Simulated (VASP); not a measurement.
Here is a VASP 6.6.1 calculation.

File INCAR:

```
SYSTEM = KMnF3
ALGO     = Normal         ! electronic algorithm
EDIFF    = 1E-6           ! SCF threshold, eV
ENCUT    = 520            ! plane-wave cutoff, eV
GGA      = PS             ! functional
ISIF     = 2              ! what is computed and relaxed
ISMEAR   = 0              ! smearing method
ISPIN    = 2              ! spin polarisation
LASPH    = .True.         ! aspherical terms in the spheres
LCHARG   = .True.         ! write CHGCAR
LDAU     = .True.         ! DFT+U
LDAUJ    = 0 0 0        
LDAUL    = -1 2 -1        ! shell
LDAUPRINT= 1            
LDAUTYPE = 2            
LDAUU    = 0 3 0          ! U, eV
LELF     = .True.         ! ELF
LMAXMIX  = 4              ! l up to which the mixer works
LORBIT   = 11             ! projections on sites
LREAL    = .False.        ! projectors in reciprocal space
LVHAR    = .True.       
LWAVE    = .False.        ! write WAVECAR
MAGMOM   = 0 4 0 0 0      ! initial moments
NBANDS   = 34             ! bands
NELM     = 150            ! most SCF steps
PREC     = Accurate       ! precision mode
SIGMA    = 0.05           ! smearing width, eV
```

Contents of KPOINTS:

```
k-points
0
Gamma
  5 5 5
  0 0 0
```

File POSCAR:

```
KMnF3
1.0
    4.1868998500      0.0000000000      0.0000000000
    0.0000000000      4.1868998500      0.0000000000
    0.0000000000      0.0000000000      4.1868998500
K Mn F
1 1 3
Direct
    0.5000000000      0.5000000000      0.5000000000
    0.0000000000      0.0000000000      0.0000000000
    0.5000000000      0.0000000000      0.0000000000
    0.0000000000      0.5000000000      0.0000000000
    0.0000000000      0.0000000000      0.5000000000
```

Potentials or basis: VASP PAW PBE potentials, release 64 (K_sv, Mn_pv, F).

Run with:

```console
$ cat potpaw_PBE.64/K_sv/POTCAR potpaw_PBE.64/Mn_pv/POTCAR potpaw_PBE.64/F/POTCAR > POTCAR
$ mpirun -np 1 vasp_std > vasp.out
```

Q: What does it give for the pressure?

A: 0.3 GPa.

Q: Predict the net moment.

A: 5.00 μB per cell.

Eigenvalues of the final occupation matrices:
```
    site  spin  trace               eigenvalues
site 2 d     1   4.80  0.94 0.94 0.94 0.98 0.98
site 2 d     2   0.19  0.02 0.02 0.02 0.07 0.07
```

Caveat: the PAW data sets were made with another functional, which shifts forces and pressure a little; an odd mesh through Γ misses points on the zone boundary, where band edges often lie; a cell with one magnetic atom can't hold antiferromagnetic order, which such compounds often take. The state reached can hang on the start; a lower one may exist.

Timing: the PBEsol+U single point behind this (5 atoms in its input) took 26 s (wall time) on one MPI rank of AMD EPYC 9R45 (Zen 5). The host was shared with other jobs.
